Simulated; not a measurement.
Crystal: YSb2.

```xyz
3
Lattice="1.8013 -3.1850 0.0000 1.8013 3.1850 0.0000 0.0000 0.0000 7.5165" Properties=species:S:1:pos:R:3 pbc="T T T"
Sb    0.9006    1.5925    2.4521
Sb    0.9006   -1.5925    5.0643
Y     0.0000    0.0000    0.0000
```

The cell comes from a database or a generator and needn't be the stable form of this composition.

Base run:

| Item | Value |
| --- | --- |
| Program | unnamed code |
| Functional | PBE |
| Potentials or basis | built-in PAW |
| Cutoff | 420 eV (not typed: the program's choice for these potentials) |
| k mesh | 9 × 9 × 4 |
| Occupations | fermi-dirac, width 0.05 eV |
| Spin | no spin polarisation |

Its results: band gap on the k mesh none (metal or under the smearing width); pressure -0.1 GPa; largest force 0.073 eV/Å.

Task: The run is repeated on the same cell with these changes: hubbard terms from none to Y d U = 8 eV; hubbard projectors from none to ortho-atomic (the default). What comes out?

Result: Band gap on the k mesh none (metal or under the smearing width); pressure 8.1 GPa; largest force 0.615 eV/Å.

Caveats: spin-orbit coupling is left out, which moves the levels of the heavy elements; U without spin polarisation on a metal has little footing (some runs); the U is typed as a test and isn't derived for this compound (some runs).

Wall times with 3 atoms in the input: PBE+U band structure, 22 s; PBE band structure, 24 s. They ran on 2 threads of Arm Neoverse V1. Launch command: `dft run input.yaml --threads 2 --pin off --max-ram 5632MiB --backend cpu --events-out ev --progress --plain --runs-dir out`. Each time covers all that its run computed. The hosts were shared, and the program was a development build.
